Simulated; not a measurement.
**NbH (I4/mmm), tetragonal deformation path**

Method: DFT PBEsol, scalar-relativistic, plane waves, PAW. The runs took a 420 eV cutoff, a Γ-centred 22×22×22 mesh and Gaussian smearing (0.15 eV). No spin polarisation. Energies are free energies at this smearing, counted from the undisturbed cell; pressure is positive in compression.

The undisturbed cell (as given, not relaxed at this level; it stands at -7.6 GPa, and it needn't be the usual structure):

```yaml
crystal:
  lattice:
    - [-1.60696, 1.60696, 1.98430]
    - [1.60696, -1.60696, 1.98430]
    - [1.60696, 1.60696, -1.98430]
  atoms:
    - { symbol: Nb, position: [0.00000, 0.00000, 0.00000] }
    - { symbol: H, position: [0.50000, 0.50000, 0.00000] }
```

At fixed volume and fractional coordinates, lengths along (0.000, 0.000, 1.000) are scaled against those across it; ρ is that ratio over its starting value. The cell is metallic on the mesh throughout. At ρ = 1.145 the cell becomes cubic (Fm-3m), and there the slope of the energy vanishes by symmetry.

| ρ | ΔE (meV/atom) | pressure (GPa) |
| --- | --- | --- |
| 0.800 | 238.1 | 4.1 |
| 0.850 | 109.2 | -1.5 |
| 0.920 | 19.1 | -5.9 |
| 0.960 | ? | ? |
| 1.000 | 0.0 | -7.6 |
| 1.050 | 4.0 | -8.0 |
| 1.100 | ? | ? |
| 1.200 | 8.9 | -8.1 |
| 1.300 | 7.4 | -6.9 |

Give the withheld values.

ΔE (meV/atom) at ρ = 0.960: 2.9; pressure (GPa) at ρ = 0.960: -6.9; ΔE (meV/atom) at ρ = 1.100: 9.4; pressure (GPa) at ρ = 1.100: -8.2.

Run times: 9 of the runs behind this (PBEsol single point; inputs of 2 atoms) took 2.9 to 3.3 s of wall time each (median 3 s), on one thread (processor not recorded). The program was a development build.
